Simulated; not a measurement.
# As2Ru (Anduoite) (Pnnm): notebook

Aim: see how the results for As2Ru (Anduoite) move with the level of theory and the settings. Levels: LDA, r2SCAN. Tasks: band structure.

Everything below comes from runs of the program. Logs are shortened: lines on timing, memory, paths and dates and some standing lists are left out, and cuts for length are marked.

## Step 1: The crystal as given

It takes space group Pnnm (No. 58, orthorhombic). The conventional cell has a = 5.428 Å, b = 6.183 Å, c = 2.969 Å, α = 90.00°, β = 90.00°, γ = 90.00°. Around Ru (site symmetry 2/m) lie 6 As at 2.45 to 2.47 Å. Around As (site symmetry m) lie 3 Ru at 2.45 to 2.47 Å and 1 As at 2.48 Å.

## Step 2: Band structure, LDA

input.yaml reads:

```yaml
crystal:
  lattice:
    - [5.4279, 0.0, 0.0]
    - [0.0, 6.1834, 0.0]
    - [0.0, 0.0, 2.9685]
  atoms:
    - { symbol: Ru, position: [0.5, 0.5, 0.5] }
    - { symbol: Ru, position: [0.0, 0.0, 0.0] }
    - { symbol: As, position: [0.33, 0.8666, 0.5] }
    - { symbol: As, position: [0.67, 0.1334, 0.5] }
    - { symbol: As, position: [0.83, 0.6334, 0.0] }
    - { symbol: As, position: [0.17, 0.3666, 0.0] }
hamiltonian:
  xc: lda
  pseudopotentials: { kind: paw }
kpoints:
  mp_grid: { grid: [5, 5, 9] }
  band_path:
    path:
      - [[0.0, 0.0, 0.0], [0.0, 0.0, 0.5], [0.5, 0.0, 0.5], [0.5, 0.0, 0.0], [0.0, 0.0, 0.0], [0.0, 0.5, 0.0], [0.0, 0.5, 0.5], [0.5, 0.5, 0.5], [0.5, 0.5, 0.0], [0.0, 0.5, 0.0]]
      - [[0.5, 0.0, 0.0], [0.5, 0.5, 0.0]]
      - [[0.0, 0.5, 0.5], [0.0, 0.0, 0.5]]
      - [[0.5, 0.0, 0.5], [0.5, 0.5, 0.5]]
    npoints: 14
scf:
  occupations: { method: fermi_dirac, width: 0.05 }
  n_extra_bands: 15
output:
  forces: true
  stress: true
  eigenvalues: true
  fatbands: true
```

Potentials or basis: built-in PAW.

Launch:

```sh
$ dft run input.yaml --threads 2 --pin off --max-ram 5632MiB --backend cpu --events-out ev --progress --plain --runs-dir out
```

Standard output:

```text
Warning: RAYON_NUM_THREADS=2 ignored (pool sized by the plan → 2); use --threads N
scf.n_extra_bands = 15 over 46 filled bands (N_el = 92.0): the run solves 61 bands
Engine: dft, x86_64-unknown-linux-gnu
Pseudopotentials: kind: paw
Pseudopotential: Ru, paw, valence charge 16, recommended cutoff 420 eV (normal), Ru.paw
Pseudopotential: As, paw, valence charge 15, recommended cutoff 420 eV (normal), As.paw
Functional definition: SPW92
  exchange = slater_x
  correlation = pw_c
Crystal: 6 atoms, lattice volume = 99.631 Å³
Basis set: ecut = 420 eV, 1963 PW (Γ)
Bands: 61, of which v1, the nominal top of the filled ones, is band 46 counted from 1 (45 counted from 0)
Symmetry: 8 space group operations
Space group: Pnnm (ITA 58), of the structure as read, at distance tolerance 4.6e-5 Å
k-points: 45 of 225
Non-local potential: Ru, projectors of the file, l = 0: 3, l = 1: 2, l = 2: 2, l = 3: 1
Non-local potential: As, projectors of the file, l = 0: 2, l = 1: 2, l = 2: 3, l = 3: 1
PAW form: soft (Blöchl's): semilocal exchange-correlation on the pseudo side does not see the compensation charge
PAW frozen core: Ru, regenerated for the run's functional, and the local potential with it (the file was generated under x = pbe(κ = 0.804, μ = 0.2195149727645171), c = pbe(β = 0.06672455060314922))
PAW frozen core: As, regenerated for the run's functional, and the local potential with it (the file was generated under x = pbe(κ = 0.804, μ = 0.2195149727645171), c = pbe(β = 0.06672455060314922))
PAW one-centre angular grid: Ru, 590 points (default); XC on 64 Gauss nodes
PAW one-centre angular grid: As, 590 points (default); XC on 64 Gauss nodes
Initial density: superposition of atomic densities (neutral atoms: chi_scale 0, normalization atom), corrected by the library's trained network
Initial wavefunctions: pseudopotential atomic-orbital guess
Functional: x = slater, c = lda
SCF iter   1: F=—  HF=-30613.829398 eV  |F-HF|=—  |Δ(HF+E_count)|=         —  Δρ=6.50e-3  dr2=3.46e-2  ethr=1.77e-3  ⟨swp⟩=5.8  Hψ=10012  notcnv=0  defer=28
preconditioner: auto → Resta (q_TF=auto, 2.692 Å⁻¹)  ε∞=5.4  [insulator: Δε(μ)=0.532 eV  Ē_g=10.630 eV  σ=0.050 eV  W_gap=0.99  n_scr=38 (ndim 8)  ℏωp=22.3 eV  f_vac=0.000  D(μ)=0.01/eV (n_scr^D=0)  ε∞_Penn≈5.4]
SCF iter   2: F=—  HF=-30613.824593 eV  |F-HF|=—  |Δ(HF+E_count)|=   4.81e-3  Δρ=3.34e-3  dr2=9.61e-3  ethr=3.76e-5  ⟨swp⟩=1.7  Hψ=3320  notcnv=0  defer=132
SCF iter   3: F=—  HF=-30613.822413 eV  |F-HF|=—  |Δ(HF+E_count)|=   2.18e-3  Δρ=4.38e-4  dr2=1.76e-4  ethr=1.04e-5  ⟨swp⟩=2.0  Hψ=3209  notcnv=0  defer=132
SCF iter   4: F=—  HF=-30613.822250 eV  |F-HF|=—  |Δ(HF+E_count)|=   1.63e-4  Δρ=1.91e-4  dr2=4.19e-5  ethr=1.92e-7  ⟨swp⟩=2.0  Hψ=3824  notcnv=0  defer=132
SCF iter   5: F=—  HF=-30613.822228 eV  |F-HF|=—  |Δ(HF+E_count)|=   2.13e-5  Δρ=4.89e-5  dr2=2.13e-6  ethr=4.55e-8  ⟨swp⟩=2.0  Hψ=4121  notcnv=0  defer=132
SCF iter   6: F=-30613.822228 eV  HF=-30613.822228 eV  |F-HF|=7.24e-10  |Δ(HF+E_count)|=   3.57e-7  Δρ=7.58e-6  dr2=4.57e-8  ethr=1.09e-10  ⟨swp⟩=7.6  Hψ=14166  notcnv=0
SCF 1 converged in 6 iterations: F = -30613.822228 eV  dr2 = 4.57e-8
NSCF: frozen V_eff on 172 k-points
SCF converged after 6 iterations
Free energy (F): -30613.822228 eV
Harris-Foulkes:  -30613.822228 eV  (|F-HF|=7.24e-10)
Internal energy: -30613.822037 eV  (E = F + TS)
E sigma→0 (E₀):  -30613.822132 eV
Entropy (-TS):   -0.000191 eV (-0.032 meV/atom)
Fermi energy:    15.161528 eV
--- Per-component energies (eV) ---
  E_band       = -998.359698
  E_kinetic    = 1451.072972
  E_local      = -8920.650367  (includes V_loc(G=0)·N_el)
  E_nonlocal   = -1958.990892
  E_hartree    = 4390.084574
  E_xc         = -698.570971
  E_vxc        = -801.041330  (∫ρ·V_xc dr)
  E_paw        = -13701.974519  (= ΣΔE_a)
  E_vpaw       = 451.080706  (= ΣTr[D̂ρ^β])
  E_aug_tail   = -0.000451  (compensation charges beyond the density's cutoff)
  E_ewald      = -11184.236673
  E_core_change = 9.444290  (= ΣΔE_core)
  E_smearing   = -0.000191  (= −TS)
  E_closure    = 0.000000  (closes the sum)
  Σ components = -30613.822228   (vs F -30613.822228, Δ=0.00e0)
--- Forces (eV/Å), atoms counted from 1 ---
  atom   1  Ru     0.00000000     0.00000000     0.00000000
  atom   2  Ru     0.00000000    -0.00000000     0.00000000
  atom   3  As    -0.12770448    -0.16314254     0.00000000
  atom   4  As     0.12770448     0.16314254     0.00000000
  atom   5  As    -0.12770448     0.16314254     0.00000000
  atom   6  As     0.12770448    -0.16314254     0.00000000
  max |Σ_I F_I| component: 2.78e-17 eV/Å
--- Stress (GPa, compression-positive) ---
       -3.924726       0.000000       0.000000
        0.000000      -4.798914       0.000000
        0.000000       0.000000      -3.016648
  P = ⅓ Tr σ = -3.9134 GPa (-39.134 kbar)
--- Band table (eV; the first three rows and the last of 45) ---
  k-point 0: bands = ["-57.0646", "-57.0642", "-27.2716", "-27.2715", "-27.1603", "-27.1592", "-26.9880", "-26.9877", "-20.6083", "-20.6063", "-20.5629", "-20.5585", "-20.5465", "-20.5458", "-20.5315", "-20.5282", "-20.4885", "-20.4856", "-20.4806", "-20.4803", "-20.4751", "-20.4724", "-20.4701", "-20.4698", "-20.4430", "-20.4378", "-20.4152", "-20.4131", "1.0107", "2.8372", "4.4905", "4.9253", "8.7740", "9.6480", "10.4900", "11.3902", "11.4338", "12.1717", "12.3503", "12.9577", "13.2279", "13.2336", "13.8848", "14.3997", "14.5567", "14.6829", "17.0385", "17.6043", "18.7222", "18.7505", "19.2551", "21.1405", "21.2217", "21.6293", "21.8745", "23.6410", "24.2088", "25.2805", "25.7322", "26.1660", "26.1678"]
  k-point 1: bands = ["-57.0626", "-57.0622", "-27.2687", "-27.2687", "-27.1862", "-27.1852", "-26.9855", "-26.9853", "-20.6049", "-20.6029", "-20.5645", "-20.5603", "-20.5420", "-20.5413", "-20.5318", "-20.5289", "-20.4889", "-20.4865", "-20.4825", "-20.4821", "-20.4733", "-20.4724", "-20.4700", "-20.4683", "-20.4424", "-20.4376", "-20.4152", "-20.4134", "1.2029", "2.9984", "4.6124", "5.0229", "8.9838", "9.8791", "10.7046", "11.1292", "11.5802", "11.9229", "12.2738", "12.9541", "13.4246", "13.4356", "13.8539", "14.2413", "14.2807", "14.4898", "16.0754", "17.5519", "17.6586", "18.7508", "19.5541", "20.4301", "20.4648", "21.3197", "21.6128", "23.8625", "25.1301", "26.1765", "26.2043", "26.7274", "27.0548"]
  k-point 2: bands = ["-57.0574", "-57.0571", "-27.2615", "-27.2614", "-27.2514", "-27.2505", "-26.9793", "-26.9791", "-20.5964", "-20.5947", "-20.5684", "-20.5649", "-20.5329", "-20.5310", "-20.5305", "-20.5301", "-20.4898", "-20.4884", "-20.4871", "-20.4867", "-20.4724", "-20.4700", "-20.4686", "-20.4646", "-20.4410", "-20.4370", "-20.4151", "-20.4139", "1.7627", "3.4465", "4.9512", "5.2862", "9.5527", "10.5452", "10.6265", "11.1445", "11.4936", "11.5337", "12.0702", "12.6213", "13.1424", "13.6509", "13.7469", "14.0071", "14.0531", "14.1611", "15.3907", "16.0364", "17.5549", "18.1889", "18.4568", "19.6726", "20.3009", "21.0339", "22.2238", "22.7479", "25.0494", "25.2414", "25.7312", "25.9575", "26.1681"]
  k-point 44: bands = ["-57.0476", "-57.0476", "-27.3721", "-27.3721", "-27.2478", "-27.2478", "-26.9675", "-26.9675", "-20.5813", "-20.5812", "-20.5714", "-20.5713", "-20.5389", "-20.5388", "-20.5104", "-20.5103", "-20.4974", "-20.4972", "-20.4874", "-20.4872", "-20.4727", "-20.4726", "-20.4560", "-20.4557", "-20.4361", "-20.4359", "-20.4169", "-20.4168", "3.8736", "3.9317", "5.9600", "6.0264", "9.2567", "9.3081", "10.0296", "10.1640", "11.1586", "11.4382", "11.7853", "12.1632", "12.9131", "13.2542", "13.5342", "13.5548", "14.6612", "14.7148", "16.0809", "16.2151", "17.6992", "17.7929", "18.5236", "18.9605", "19.8689", "20.5596", "21.3259", "21.7434", "22.3614", "22.6350", "23.6964", "23.9436", "24.9660"]
```

Run time: 25 s. Hardware: 2 threads of Intel Xeon Platinum 8259CL at 2.50GHz (Skylake/Cascade Lake), shared host; peak memory 0.76 GiB.

Results:

```
Free energy             : -30613.8222 eV
Pressure                : -3.9 GPa
Largest force           : 0.207 eV/Å
Band gap on the k mesh  : 0.53 eV, indirect (least direct gap 0.84 eV)
Band gap along the path : 0.43 eV, indirect (least direct gap 1.10 eV)
```

Forces on the atoms (eV/Å):
```
Ru   0.000  0.000  0.000
Ru   0.000  0.000  0.000
As  -0.128 -0.163  0.000
As   0.128  0.163  0.000
As  -0.128  0.163  0.000
As   0.128 -0.163  0.000
```

Stress tensor (GPa, compression positive):
```
-3.92  0.00  0.00
 0.00 -4.80  0.00
 0.00  0.00 -3.02
```

Levels at the corners of the path, in eV from the valence-band top:
```tsv
point	band 42	band 43	band 44	band 45	band 46	band 47	band 48	band 49	band 50	band 51
Γ	-1.71	-1.06	-0.54	-0.39	-0.26	2.10	2.66	3.78	3.81	4.31
X	-2.44	-1.11	-1.11	-0.59	-0.59	1.11	1.11	2.67	2.67	3.33
S	-1.74	-1.66	-1.66	-0.98	-0.98	1.73	1.73	2.76	2.76	3.98
Y	-1.64	-0.84	-0.84	-0.43	-0.43	3.47	3.47	4.20	4.20	4.38
Γ	-1.71	-1.06	-0.54	-0.39	-0.26	2.10	2.66	3.78	3.81	4.31
Z	-1.67	-0.49	-0.49	-0.38	-0.38	2.95	2.95	3.26	3.26	3.28
U	-2.22	-1.63	-1.63	-0.05	-0.05	1.14	1.14	1.30	1.30	3.80
R	-1.75	-1.42	-1.42	-0.09	-0.09	1.24	1.24	2.88	2.88	3.91
T	-1.88	-0.62	-0.62	-0.32	-0.32	1.96	1.96	4.35	4.35	5.04
Z	-1.67	-0.49	-0.49	-0.38	-0.38	2.95	2.95	3.26	3.26	3.28
Y	-1.64	-0.84	-0.84	-0.43	-0.43	3.47	3.47	4.20	4.20	4.38
T	-1.88	-0.62	-0.62	-0.32	-0.32	1.96	1.96	4.35	4.35	5.04
U	-2.22	-1.63	-1.63	-0.05	-0.05	1.14	1.14	1.30	1.30	3.80
X	-2.44	-1.11	-1.11	-0.59	-0.59	1.11	1.11	2.67	2.67	3.33
S	-1.74	-1.66	-1.66	-0.98	-0.98	1.73	1.73	2.76	2.76	3.98
R	-1.75	-1.42	-1.42	-0.09	-0.09	1.24	1.24	2.88	2.88	3.91
```

Caveat: the k mesh misses the band edges, so the gap on the mesh is wider than the one along the path; the PAW data sets come from PBE, with cores solved anew for the run's functional, which leaves a small shift of forces and pressure. LDA gaps usually lie below the measured ones, often by a third to a half.

## Step 3: Band structure, r2SCAN

input.yaml: that of step 2 with these lines changed.

```diff
@@ -13,3 +13,3 @@
 hamiltonian:
-  xc: lda
+  xc: r2scan
   pseudopotentials: { kind: paw }
@@ -31,2 +31,2 @@
   eigenvalues: true
-  fatbands: true
+  fatbands: false
```

Potentials or basis: built-in PAW.

Launch:

```sh
$ dft run input.yaml --threads 2 --pin off --max-ram 5632MiB --backend cpu --events-out ev --progress --plain --runs-dir out
```

Run time: 37 s. Hardware: 2 threads of Intel Xeon Platinum 8259CL at 2.50GHz (Skylake/Cascade Lake), shared host; peak memory 0.99 GiB.

It converged, with:

```yaml
Free_energy: -31242.4306 eV
Pressure: 2.3 GPa
Largest_force: 0.016 eV/Å
Band_gap_on_the_k_mesh: 0.71 eV, indirect (least direct gap 1.02 eV)
Band_gap_along_the_path: 0.59 eV, indirect (least direct gap 1.38 eV)
```

Forces in eV/Å, atoms in the order of the input:
```
Ru   0.000  0.000  0.000
Ru   0.000  0.000  0.000
As  -0.016 -0.001  0.000
As   0.016  0.001  0.000
As  -0.016  0.001  0.000
As   0.016 -0.001  0.000
```

Stress tensor (GPa, compression positive):
```
1.92 0.00 0.00
0.00 1.85 0.00
0.00 0.00 3.24
```

Levels at the corners of the path, in eV from the valence-band top:
| point | band 44 | band 45 | band 46 | band 47 | band 48 | band 49 |
| --- | --- | --- | --- | --- | --- | --- |
| Γ | -0.50 | -0.46 | -0.34 | 2.28 | 2.96 | 4.05 |
| X | -1.18 | -0.62 | -0.62 | 1.32 | 1.32 | 3.02 |
| S | -1.71 | -1.01 | -1.01 | 1.98 | 1.98 | 3.03 |
| Y | -0.89 | -0.51 | -0.51 | 3.83 | 3.83 | 4.49 |
| Γ | -0.50 | -0.46 | -0.34 | 2.28 | 2.96 | 4.05 |
| Z | -0.58 | -0.40 | -0.40 | 3.29 | 3.29 | 3.50 |
| U | -1.68 | -0.07 | -0.07 | 1.40 | 1.40 | 1.57 |
| R | -1.46 | -0.11 | -0.11 | 1.49 | 1.49 | 3.22 |
| T | -0.64 | -0.39 | -0.39 | 2.30 | 2.30 | 4.68 |
| Z | -0.58 | -0.40 | -0.40 | 3.29 | 3.29 | 3.50 |
| Y | -0.89 | -0.51 | -0.51 | 3.83 | 3.83 | 4.49 |
| T | -0.64 | -0.39 | -0.39 | 2.30 | 2.30 | 4.68 |
| U | -1.68 | -0.07 | -0.07 | 1.40 | 1.40 | 1.57 |
| X | -1.18 | -0.62 | -0.62 | 1.32 | 1.32 | 3.02 |
| S | -1.71 | -1.01 | -1.01 | 1.98 | 1.98 | 3.03 |
| R | -1.46 | -0.11 | -0.11 | 1.49 | 1.49 | 3.22 |

Caveat: the k mesh misses the band edges, so the gap on the mesh is wider than the one along the path; the PAW data sets come from PBE, with cores solved anew for the run's functional, which leaves a small shift of forces and pressure.
